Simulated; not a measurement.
**SrTl: the effect of functional**

SrTl:

```
CELL_PARAMETERS angstrom
4.03200 0.00000 0.00000
0.00000 4.03200 0.00000
0.00000 0.00000 4.03200
ATOMIC_POSITIONS crystal
Tl 0.50000 0.50000 0.50000
Sr 0.00000 0.00000 0.00000
```

Alike in all runs:

| Quantity | Value |
| --- | --- |
| Program | unnamed code |
| Task | band structure |
| Potentials or basis | built-in PAW |
| k mesh | 7 × 7 × 7 |
| Occupations | fermi-dirac, width 0.05 eV |
| Spin | no spin polarisation |

```tsv
functional	cutoff	pressure (GPa)
LDA	420 eV (not typed: the program's choice for these potentials)	-2.1
PBE	420 eV (not typed: the program's choice for these potentials)	1.5
PBEsol	420 eV (not typed: the program's choice for these potentials)	-0.5
RPBE	420 eV (not typed: the program's choice for these potentials)	3.0
revPBE	420 eV (not typed: the program's choice for these potentials)	2.6
BLYP	420 eV (not typed: the program's choice for these potentials)	3.1
r2SCAN	500 eV (not typed: the program's choice for these potentials)	?
```

**Question.** What does the run with functional r2SCAN give?

**Answer.** Pressure 0.5 GPa.

Caveats: the PAW data sets come from PBE, with cores solved anew for the run's functional, which leaves a small shift of forces and pressure (some runs).

Time and hardware: 7 timed runs behind this (inputs of 2 atoms) needed 2.9 to 5.9 s of wall time each (median 3.5 s), on 2 threads of Intel Xeon at 2.7 GHz. For example: BLYP band structure, 2.9 s; r2SCAN band structure, 5.9 s. The times give a sense of scale, and aren't a controlled comparison. The hosts were shared, so the times are rough. The program was a development build.
